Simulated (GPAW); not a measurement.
Runs of GPAW 26.7.0 on CrB2. The structure is hexagonal, space group P6/mmm (No. 191). Conventional cell: a = 2.970 Å, b = 2.970 Å, c = 3.070 Å, α = 90.00°, β = 90.00°, γ = 120.00°. Cr (site symmetry 6/mmm) is surrounded by 12 B at 2.30 Å. Around B (site symmetry -6m2) lie 3 B at 1.71 Å. 

| task | cell | k mesh | cutoff (eV) | maxiter | band path | band points | convergence | gap on the mesh (eV) | pressure (GPa) | moment (μB) |
| --- | --- | --- | --- | --- | --- | --- | --- | --- | --- | --- |
| band structure | as given | 8 × 8 × 7 | 800 | 150 | GMKGALHA,LM,KH | 80 | - | - | -9.8 | 1.18 |
| single point | atoms moved at random, drawn with an rms of 0.05 Å | 10 × 10 × 9 | 800 | 150 | - | - | - | none | -8.8 | 1.20 |
| single point | as given | 8 × 8 × 7 | 600 | 120 | - | - | default | none | -9.8 | 1.17 |
| single point | as given | 10 × 10 × 9 | 800 | 150 | - | - | - | none | (a) | 1.23 |

Alike in all rows: level PBEsol; potentials or basis PAW data sets generated in the run's folder for this functional, pw; spin collinear, ferromagnetic start; smearing fermi-dirac 0.05 eV.

**Question.** Estimate the missing entries.

**Answer.** (a) -9.5.

Caveats: a cell with one magnetic atom can't hold antiferromagnetic order, which such compounds often take; the cutoff is short for stress and forces, so pressures can be off by a GPa or more (some runs); the moment fell far below its start of 4 μB, so a state of higher moment may lie lower in energy (some runs).

A gap of «none» marks a metal or a gap under the smearing width.

Wall-clock times with 3 atoms in the input: PBEsol single point (3 runs), 19 s to 3.3 min each; PBEsol band structure, 44 s. They ran on one thread of Intel Xeon 6975P-C (Granite Rapids). This isn't a like-for-like benchmark. The hosts were shared with other jobs, which can slow a run.
